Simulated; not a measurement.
Crystal: TlFe2Se2.

```
Tl Se Fe
1.0
    -1.85135    1.85135    7.69423
     1.85135   -1.85135    7.69423
     1.85135    1.85135   -7.69423
Tl Se Fe
1 2 2
Direct
  0.00000 0.00000 0.00000
  0.35730 0.35730 0.00000
  0.64270 0.64270 0.00000
  0.25000 0.75000 0.50000
  0.75000 0.25000 0.50000
```

The cell comes from a database or a generator and needn't be the stable form of this composition.

| Item | Value |
| --- | --- |
| Program | unnamed code |
| Task | single point |
| Functional | PBE |
| Potentials or basis | built-in PAW |
| Cutoff | 420 eV (not typed: the program's choice for these potentials) |
| k mesh | 10 × 10 × 10 |
| Occupations | fermi-dirac, width 0.05 eV |
| Spin | collinear spin, ferromagnetic start |
| Starting moments | [0.0, 0.0, 0.0, 3.0, 3.0] μB |

On this cell: pressure -0.3 GPa; largest force 0.049 eV/Å; net moment 5.80 μB per cell; site moments Tl +0.07; Se +0.03; Fe +2.70 μB; band gap on the k mesh none (metal or under the smearing width).

The same run follows on a disturbed copy (atoms moved at random, drawn with an rms of 0.05 Å):

```
Tl Se Fe
1.0
    -1.85135    1.85135    7.69423
     1.85135   -1.85135    7.69423
     1.85135    1.85135   -7.69423
Tl Se Fe
1 2 2
Direct
  0.01483 0.98967 0.00367
  0.35384 0.35578 0.99720
  0.64653 0.63783 0.99881
  0.24686 0.73172 0.48418
  0.74756 0.24720 0.49636
```

Task: What does the disturbed cell give?

Result: The energy (extrapolated to zero smearing) moves by +3.0 meV/atom; pressure 0.0 GPa; largest force 0.395 eV/Å; net moment 5.78 μB per cell; site moments Tl +0.07; Se +0.04, +0.03; Fe +2.68, +2.69 μB; band gap on the k mesh none (metal or under the smearing width).

Forces on the atoms (eV/Å):
```
Tl   0.017 -0.028 -0.035
Se  -0.185  0.036 -0.095
Se   0.029 -0.064 -0.182
Fe   0.303  0.046  0.249
Fe  -0.165  0.011  0.064
```

Stress tensor (GPa, compression positive):
```
-0.34 -0.01 -0.55
-0.01  0.05  0.19
-0.55  0.19  0.26
```

Caveats: only a ferromagnetic start was run, and an antiferromagnetic order may lie lower in energy.

Time and hardware: of two timed runs behind this (PBE single point; inputs of 5 atoms), the shorter took 22 s of wall time and the longer 6.2 min, on 2 threads of Intel Xeon Platinum 8581C (Emerald Rapids). Launch command: `dft run input.yaml --threads 2 --pin off --max-ram 5120MiB --backend cpu --events-out ev --progress --plain --runs-dir out`. The hosts were shared, and the program was a development build.
